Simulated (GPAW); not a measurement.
InP:

```
In P
1.0
     0.00000    2.93050    2.93050
     2.93050    0.00000    2.93050
     2.93050    2.93050    0.00000
In P
1 1
Direct
  0.00000 0.00000 0.00000
  0.75000 0.75000 0.75000
```

| Quantity | Value |
| --- | --- |
| Program | GPAW 26.7.0 |
| Task | relaxation of cell and atoms |
| Functional | LDA |
| Potentials or basis | the program's PAW data sets (release 1.2.1) made for this functional |
| Cutoff | 600 eV |
| Basis | pw |
| k mesh | 8 × 8 × 8 |
| Occupations | fermi-dirac, width 0.05 eV |
| Spin | no spin polarisation |

At the start: pressure -1.5 GPa; volume 25.17 Å³/atom.

Task: Where does the relaxation end?

Result: Over 3 steps the energy falls by 2.4 meV/atom and the volume is 24.62 Å³/atom (-2.2 %); space group F-43m (No. 216, to 0.05 Å).

The path:
| step | energy change (eV) | largest force (eV/Å) | pressure (GPa) | volume (Å³) |
| --- | --- | --- | --- | --- |
| 1 | 0.0000 | 0.0000 | -1.48 | 50.33 |
| 2 | -0.0020 | 0.0000 | -1.15 | 50.08 |
| 3 | -0.0048 | 0.0000 | 0.03 | 49.23 |

Final structure:
```
In P
1.0
     0.00000    2.90897    2.90897
     2.90897    0.00000    2.90897
     2.90897    2.90897    0.00000
In P
1 1
Direct
  0.00000 0.00000 0.00000
  0.75000 0.75000 0.75000
```

Caveat: the real-space grid changes only in steps as the cell moves.

Timing: the LDA cell relaxation behind this (2 atoms in its input) took 34 s of wall time on one thread of Arm Neoverse V2. The host was shared, so the time is rough.
